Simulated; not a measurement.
# ZrS: under pressure

The task here is to estimate one member of a computed series from the others.

The COD entry's cell or inner coordinates are ideal or old and differ from later refinements, so a difference from it is no clean test against experiment.

Computed with an electronic-structure code (DFT r2SCAN, scalar-relativistic, plane waves, PAW, unless a step's input says otherwise).

1 further run of the same task is left out (set aside as unsound or not needed).

**The structure to begin with**

The structure is cubic, space group Fm-3m (No. 225). Conventional cell: a = 5.225 Å, b = 5.225 Å, c = 5.225 Å, α = 90.00°, β = 90.00°, γ = 90.00°. Around Zr (site symmetry m-3m) lie 6 S at 2.61 Å. S (site symmetry m-3m) has 6 Zr at 2.61 Å as nearest neighbours.

Structure file:

```cif
data_structure
_symmetry_space_group_name_H-M 'P 1'
_symmetry_Int_Tables_number 1
_cell_length_a 3.6946
_cell_length_b 3.6946
_cell_length_c 3.6946
_cell_angle_alpha 60.000
_cell_angle_beta 60.000
_cell_angle_gamma 60.000
_cell_volume 35.66
loop_
_atom_site_label
_atom_site_type_symbol
_atom_site_fract_x
_atom_site_fract_y
_atom_site_fract_z
_atom_site_occupancy
Zr1 Zr 0.00000 0.00000 0.00000 1
S1 S 0.50000 0.50000 0.50000 1
```

It is the result of an earlier relaxation at this level (volume 17.83 Å³/atom; gap on the mesh: none (metal)).

The first run:

input.yaml reads:

```yaml
crystal:
  lattice:
    - [0.0, 2.6369463245, 2.6369463245]
    - [2.6369463245, 0.0, 2.6369463245]
    - [2.6369463245, 2.6369463245, 0.0]
  atoms:
    - { symbol: Zr, position: [0.0, 0.0, 0.0] }
    - { symbol: S, position: [0.5, 0.5, 0.5] }
basis:
  ecutwfc: 500
kpoints:
  mp_grid: { grid: [14, 14, 14] }
hamiltonian:
  xc: r2scan
scf:
  occupations: { method: gaussian, width: 0.1 }
output:
  forces: true
  stress: true
  eigenvalues: true
relax:
  adjacent_minimum: "off"
  f_tol: 0.008
  max_steps: 50
  cell: { stress_tol: 0.08, p_target: -3.0 }
```

Among the steps run: -3 GPa; 3 GPa; Relaxing at 8 GPa; Target pressure 15 GPa; 30 GPa; Target pressure 60 GPa.

One of the session's tables, all rows but one given; the rest of the session is left out.

Lengths are those of the vectors of the cell that was run:

| P (GPa) | V (Å³/atom) | a (Å) | b (Å) | c (Å) | ΔH (eV/atom) |
| --- | --- | --- | --- | --- | --- |
| -3 | 18.23 | 3.722 | 3.722 | 3.722 | -0.337 |
| 0 | 17.83 | 3.695 | 3.695 | 3.695 | 0.000 |
| 3 | 17.47 | 3.669 | 3.669 | 3.669 | 0.330 |
| 8 | 16.94 | 3.632 | 3.632 | 3.632 | 0.867 |
| 15 | 16.32 | 3.587 | 3.587 | 3.587 | 1.593 |
| 30 | ? | ? | ? | ? | ? |
| 60 | 13.89 | 3.399 | 3.399 | 3.399 | 5.789 |

Q: Estimate the row for P (GPa) = 30 from the others.

Worked estimate for «V (Å³/atom)». A straight line through the neighbours (15, 16.32) and (60, 13.89) gives 16.32 + (13.89 − 16.32) × (30 − 15) / (60 − 15) = 15.51; a parabola fitted to 3 rows on both sides gives 15.21.

**Answer.** V (Å³/atom): 15.30; a (Å): 3.510; b (Å): 3.510; c (Å): 3.510; ΔH (eV/atom): 3.070. In «V (Å³/atom)» the line misses by +0.21 and the parabola by -0.09.

ΔH is E + PV over the energy at zero pressure; a, b and c are the vectors of the computed cell. 

Limits of these values: Other structures may take over in this range; these runs cannot find them.

Run times: 7 timed runs behind this (inputs of 2 atoms) took 22 to 36 s of wall time each (median 24 s), on one thread of Arm Neoverse V2 (where recorded). For example: r2SCAN cell relaxation, 30 s. Some hosts were shared with other jobs. The program was a development build.
